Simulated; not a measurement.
## HfO2: the effect of functional

Crystal: HfO2.

```
CELL_PARAMETERS angstrom
0.00000 2.59116 2.59116
2.59116 0.00000 2.59116
2.59116 2.59116 0.00000
ATOMIC_POSITIONS crystal
Hf 0.00000 0.00000 0.00000
O 0.75000 0.75000 0.75000
O 0.25000 0.25000 0.25000
```

Measurements of this composition are mostly on another form, of space group No. 14.

The cell isn't the ideal one: volume scaled by 1.04.

Alike in all runs:

```yaml
Program: an electronic-structure code
Task: single point
Potentials_or_basis: all-electron LAPW, scalar-relativistic
Basis_error_allowed: 0.002 eV/atom
k_mesh: 9 × 9 × 9
Occupations: fermi-dirac, width 0.05 eV
Spin: no spin polarisation
```

```csv
functional,cutoff,gap on the mesh (eV),pressure (GPa)
LDA,332 eV (chosen from the basis error),?,?
PBEsol,333 eV (chosen from the basis error),3.60,-18.1
r2SCAN,333 eV (chosen from the basis error),4.20,-17.0
```

Q: What does the run with functional LDA give?

A: gap on the mesh 3.51 eV; pressure -24.0 GPa.

Caveats: spin-orbit coupling is left out, which moves the levels of the heavy elements; an odd mesh through Γ misses points on the zone boundary, where band edges often lie.

Wall-clock times with 3 atoms in the input: LDA single point, 7.5 s; PBEsol single point, 8.1 s; r2SCAN single point, 9.3 s. They ran on 2 threads of Arm Neoverse V2. This isn't a like-for-like benchmark. The hosts were shared, so the times are rough. The program was a development build.
